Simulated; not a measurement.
Runs of the program on CuO (Tenorite). The structure is monoclinic, space group C2/c (No. 15). The conventional cell has a = 4.684 Å, b = 3.423 Å, c = 5.129 Å, α = 90.00°, β = 99.54°, γ = 90.00°. Cu (site symmetry -1) has 4 O at 1.95 to 1.96 Å as nearest neighbours. O (site symmetry 2) has 4 Cu at 1.95 to 1.96 Å as nearest neighbours.

| task | level | potentials or basis | U | cutoff (eV) | smearing | basis error allowed | gap on the mesh (eV) | pressure (GPa) | largest force (eV/Å) |
| --- | --- | --- | --- | --- | --- | --- | --- | --- | --- |
| band structure | PBEsol | all-electron LAPW, non-relativistic | - | 406 | fermi-dirac 0.05 eV | 0.002 eV/atom | - | -0.5 | (a) |
| density of states | PBEsol+U | all-electron LAPW, scalar-relativistic | Cu d U = 2 eV | 406 | fermi-dirac 0.05 eV | 0.002 eV/atom | none | -1.9 | (b) |
| single point | PBE | all-electron LAPW, scalar-relativistic | - | 439 | fermi-dirac 0.05 eV | 0.001 eV/atom | none | 5.7 | 0.26 |
| single point | PBE | all-electron LAPW, scalar-relativistic | - | 406 | gaussian 0.016 eV | 0.002 eV/atom | none | 5.7 | 0.26 |
| phonons | PBEsol | all-electron LAPW, scalar-relativistic | - | 434 | fermi-dirac 0.05 eV | 0.002 eV/atom | none | - | 0.36 |
| band structure | PBEsol | all-electron LAPW, inner shells corrected to Dirac's equation | - | 406 | fermi-dirac 0.05 eV | 0.002 eV/atom | - | -2.7 | 0.36 |
| density of states | PBEsol+U | all-electron LAPW, scalar-relativistic | Cu d U = 4 eV | 406 | fermi-dirac 0.05 eV | 0.002 eV/atom | none | -0.9 | 0.26 |

Alike in all rows: no spin polarisation; cell as given; k mesh 10 × 10 × 5.

Problem. Fill in the values left out.

Solution. (a) 0.24; (b) 0.31.

Caveats: the run has no spin polarisation; semilocal functionals often make such compounds metallic where correlation or magnetic order opens a gap, which also shifts bond lengths (some runs); U is the effective U less J, on atomic orbitals that reach past the spheres (some runs); U without spin polarisation on a metal has little footing (some runs); a metal's response needs a denser mesh (some runs).

A k mesh can miss the band edges.

A gap of «none» marks a metal or a gap under the smearing width.

Not every run made on this cell is shown here.

Run times: 7 timed runs behind this took 28 s to 15 min of wall time each (median 43 s), on 2 threads of various Arm Neoverse and Intel Xeon processors. For example: PBEsol band structure (2 runs, 4 atoms), 42 to 43 s each; PBE single point (2 runs, 4 atoms), 43 to 57 s each; PBEsol phonon run, 15 min. Launch command of the longest: `dft run input.yaml --threads 2 --pin off --max-ram 8192MiB --backend cpu --events-out ev --progress --plain --runs-dir out`. The times give a sense of scale, and aren't a controlled comparison. The hosts were shared, and the program was a development build.
